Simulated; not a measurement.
The system is SrMn2As2.

```xyz
5
Lattice="4.0763 0.0000 0.0000 -2.0382 3.5302 0.0000 0.0000 0.0000 7.3515" Properties=species:S:1:pos:R:3 pbc="T T T"
Sr    0.0000    0.0000    0.0000
As    0.0000    2.3535    2.0734
As    2.0382    1.1767    5.2780
Mn    0.0000    2.3535    4.5014
Mn    2.0382    1.1767    2.8500
```

The cell is a database's computed one.

Alike in all runs: program unnamed; functional PBEsol; potentials or basis built-in PAW; cutoff 420 eV (not typed: the program's choice for these potentials); k mesh 6 × 6 × 3; occupations fermi-dirac, width 0.05 eV.

Starts and where they ended:

```tsv
start	free energy over the lowest (meV/atom)	net moment (μB)	site or absolute moments (μB)	gap
collinear spin, ferromagnetic start of up to 5 μB; fixed moment 10	251.3	10.00	Sr +0.15; As +0.09; Mn +3.94	-
collinear spin, program default start; fixed moment 0	210.1	0.00	-	-
collinear spin, ferromagnetic start of up to 2 μB; fixed moment 4	36.7	4.00	Sr -0.04; As -0.11; Mn +2.11	-
collinear spin, ferromagnetic start of up to 4 μB; fixed moment 8	64.6	8.00	Sr +0.08; As -0.02; Mn +3.43	-
collinear spin, ferromagnetic start of up to 6 μB; fixed moment 12	1112.3	12.00	Sr +0.34; As +0.32; Mn +4.10	-
collinear spin, ferromagnetic start of up to 3 μB; fixed moment 6	0.0	6.00	Sr +0.02; As -0.08; Mn +2.80	-
collinear spin, ferromagnetic start of up to 1 μB; fixed moment 2	149.4	2.00	Sr -0.05; As -0.08; Mn +1.15	-
collinear spin, ferromagnetic start of up to 8 μB; fixed moment 16	3370.6	16.00	Sr +0.57; As +0.79; Mn +4.46	-
```

All polarised runs hold their moment fixed, so the table maps the energy against it. A still lower state may exist.

Caveats: the total moment is fixed, so each spin has its own Fermi level; forces of over 1 eV/Å show positions far from the minimum, so gaps and moduli don't describe the material at rest (some runs).

Time and hardware: 8 timed runs behind this (PBEsol single point; inputs of 5 atoms) took 5.5 to 14 s of wall time each (median 12 s), on one thread of Intel Xeon at 2.3 GHz. Launch command: `dft run input.yaml --threads 1 --pin off --max-ram 3584MiB --backend cpu --events-out ev --progress --plain --runs-dir out`. The hosts were shared, and the program was a development build.
